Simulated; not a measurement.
Calculated ¹³⁹La NMR of the central transition for RbLa2TaTi2O10

Cell: a Materials Project structure (computed, not necessarily an observed phase).

```cif
data_RbLa2TaTi2O10
_symmetry_space_group_name_H-M 'Cm'
_symmetry_Int_Tables_number 8
_cell_length_a 5.4809
_cell_length_b 5.4868
_cell_length_c 15.4924
_cell_angle_alpha 90.000
_cell_angle_beta 90.547
_cell_angle_gamma 90.000
loop_
_atom_site_label
_atom_site_type_symbol
_atom_site_symmetry_multiplicity
_atom_site_Wyckoff_symbol
_atom_site_fract_x
_atom_site_fract_y
_atom_site_fract_z
Rb Rb 2 a 0.5000 0.0000 0.5075
La2 La 2 a 0.5068 0.0000 0.8425
La3 La 2 a 0.5006 0.0000 0.1306
Ti4 Ti 2 a 0.9847 0.0000 0.9980
Ti5 Ti 2 a 0.0003 0.0000 0.7093
Ta Ta 2 a 0.9997 0.0000 0.2843
O7 O 2 a 0.9898 0.0000 0.8776
O8 O 2 a 0.9881 0.0000 0.1316
O9 O 4 b 0.2498 0.7505 0.7468
O11 O 4 b 0.7473 0.2496 0.2539
O13 O 2 a 0.9990 0.0000 0.5998
O14 O 2 a 0.0019 0.0000 0.4003
O15 O 4 b 0.7110 0.2374 0.0085
```

One atom of each set is listed; the run and its k-mesh use a cell of 16 atoms with edges of 3.88, 3.88, 15.49 Å.

The numbers come from a DFT calculation (PBE, plane waves and PAW, scalar-relativistic, 420 eV cutoff, Γ-centred 6×6×2 k-points, Fermi–Dirac smearing 0.02 eV).

¹³⁹La has I = 7/2 and Q = 206.0 mb (Pyykkö 2018); at 9.4 T its Larmor frequency is ν₀ = 57.0 MHz (from the bare nuclear moment; shielding lowers the observed one by a per cent or two). Only the quadrupole interaction is simulated: positions count from each site's isotropic chemical shift, and shift anisotropy, dipolar and J coupling are left out.

**Question.** Give C_Q, η, the quadrupolar product P_Q = |C_Q|(1 + η²/3)^½, the second-order isotropic shift and the breadth of the pattern (static powder) for each La site.

**Answer.** 

| site | first shell | C_Q (MHz) | η | P_Q (MHz) | δ_QIS (ppm) | breadth (kHz) |
| --- | --- | --- | --- | --- | --- | --- |
| La2 | 4 O at 2.43–2.45 Å; also 6 O at 2.70–3.08 Å | 34.3 | 0.19 | 34.5 | -934 | 320 |
| La3 | 12 O at 2.58–2.85 Å | 27.3 | 0.70 | 29.5 | -683 | 285 |

δ_QIS = −(ν_Q²/30ν₀²)[I(I+1) − 3/4](1 + η²/3) × 10⁶ ppm with ν_Q = 3|C_Q|/[2I(2I−1)]; it falls as 1/B₀² in ppm, and the breadth as 1/B₀ in kHz.

The largest force is 0.5 eV/Å, so the atoms aren't at the calculated equilibrium and relaxing them would move these values. Without spin–orbit coupling (the program notes it for La) the gradients can shift by some per cent, and by up to a factor of two, as the program warns.

Timing: the run behind this (16 atoms in its input) took 48 s of wall time on one thread of Intel Xeon Platinum 8488C (Sapphire Rapids). Command: `dft run input.yaml --threads 1 --pin off --max-ram 2560MiB --backend cpu --events-out ev --progress --plain --runs-dir out`. The host was shared, so the time is rough. The program was a development build.
